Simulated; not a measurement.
Charge transition levels of the In vacancy in InGa3N4, term by term

All numbers below come from DFT PBE, scalar-relativistic, plane waves, PAW. Settings: 420 eV cutoff, 3×3×2 k-mesh, shifted by half a step, Gaussian smearing of 0.01 eV, collinear spin.

Host crystal, relaxed:

```xyz
8
Lattice="3.3035 0.0000 0.0000 -1.6518 2.8609 0.0000 0.0000 0.0000 10.8308" Properties=species:S:1:pos:R:3 pbc="T T T"
In    0.0000    0.0000   10.8125
Ga    1.6518    0.9536    2.8072
Ga    1.6518    0.9536    7.9936
Ga    0.0000    0.0000    5.3991
N     1.6518    0.9536    0.8619
N     1.6518    0.9536    6.0229
N     0.0000    0.0000    3.4292
N     0.0000    0.0000    8.6158
```

The In vacancy was set at (0.000, 0.000, 0.998) of the host cell, in a supercell of 32 sites (409 Å³), relaxed at fixed cell in each charge q. The host's Kohn–Sham gap is 0.59 eV and its static dielectric constant 12.3 (mean). For each charge: the supercell's free energy over the neutral one with q electrons exchanged at the valence band top, F(q) − F(0) + qE_v; the image-charge term; and the term that aligns the potential far from the defect with the host's.

| q | F(q) − F(0) + qE_v (eV) | image charge (eV) | alignment (eV) |
| --- | --- | --- | --- |
| +1 | 1.327 | 0.199 | -1.057 |
| 0 | 0.000 | 0.000 | 0.000 |
| -1 | -1.062 | 0.199 | 0.913 |
| -2 | -1.637 | 0.797 | 1.799 |
| -3 | -1.476 | 1.793 | 2.621 |

**Question.** Add the terms and find the levels between neighbouring charges, ε(q/q′) = [A(q′) − A(q)]/(q − q′), with and without the two corrections.

**Answer.** A(q): 0.469 eV for +1, 0.000 eV for 0, 0.050 eV for -1, 0.959 eV for -2, 2.938 eV for -3.
```tsv
level	corrected (eV over E_v)	uncorrected (eV)
(+1/0)	-0.47	-1.33
(0/-1)	0.05	-1.06
(-1/-2)	0.91	-0.57
(-2/-3)	1.98	0.16
```

As a check, a point charge in a simple cubic cell of this volume has q²αe²/(2εL) = 0.223 q² eV (e² = 14.40 eV Å, α = 2.837, L = 7.43 Å); the shape of the real cell and the anisotropy of ε can change it somewhat. The term grows as q², so it pushes donor levels down and acceptor levels up. The program doubts the alignment for q = -3, so levels beside it are uncertain by about that term.

**Question.** Which of these charges is lowest with the Fermi level at the valence band top, at mid-gap and at the conduction band bottom?

**Answer.** The line A(q) + qE_F that lies lowest gives the charge: 0 at E_F = 0.00 eV, -1 at E_F = 0.30 eV, -1 at E_F = 0.59 eV. (+1/0) and (-1/-2) and (-2/-3) fall outside this Kohn–Sham gap, so the change of charge isn't reached within it; the real gap is usually wider and may hold a localised level, while a level that comes from a carrier in the host's bands only marks the band edge and moves with it. In charge +1, 0, -2, -3 the cell has partly filled levels, from a carrier spread over the host's bands, a defect level that the small cell broadens into a band, or a degenerate defect level that the symmetric start can't split, so the levels beside it are doubtful. In charge +1 the extra carrier may sit in the host's bands, sampled away from their edge; a term of -0.47 eV would put the level beside it at that edge (it also undoes corrections that don't apply to a spread carrier) and isn't included above. In charge -2 the extra carrier may sit in the host's bands, sampled away from their edge; a term of -0.32 eV would put the level beside it at that edge (it also undoes corrections that don't apply to a spread carrier) and isn't included above. In charge -3 the extra carrier may sit in the host's bands, sampled away from their edge; a term of -1.70 eV would put the level beside it at that edge (it also undoes corrections that don't apply to a spread carrier) and isn't included above. Charges beyond those computed could lie lower near the band edges.

**Question.** The neutral defect forms at 5.31 eV with atoms taken from and returned to the elements. What are the formation energies at those three Fermi levels, and what share of sites would hold the defect at 1200 K with E_F at mid-gap, if the host still stood at that temperature?

**Answer.** E_f = E_f(0) + A(q) + qE_F = 5.31, 5.07, 4.77 eV. In the dilute limit the share is exp(−E_f/k_BT) = exp(−5.068/0.1034) = 5.2×10⁻²², leaving out degeneracy and vibrational entropy. This is the In-rich limit; a poorer supply of In lowers E_f, in a binary host by up to its heat of formation per In atom. The small cell and the narrow Kohn–Sham gap leave errors of tenths of an eV or more, which change the share by orders of magnitude.

Run times: 9 of the runs behind this took 4 to 74 s of wall time each (median 38 s), on 1 to 4 threads of Intel Xeon 6975P-C (Granite Rapids), where recorded. Of these: PBE single point (32 atoms), 5.7 s on 4 threads; PBE relaxation (5 runs, 31 atoms), 38 to 74 s each on 4 threads. Launch command of the longest: `dft run input.yaml --threads 4 --pin off --max-ram 10240MiB --backend cpu --events-out ev --progress --plain --runs-dir out`. The times give a sense of scale, and aren't a controlled comparison. Some machines were shared with other jobs. The program was a development build.
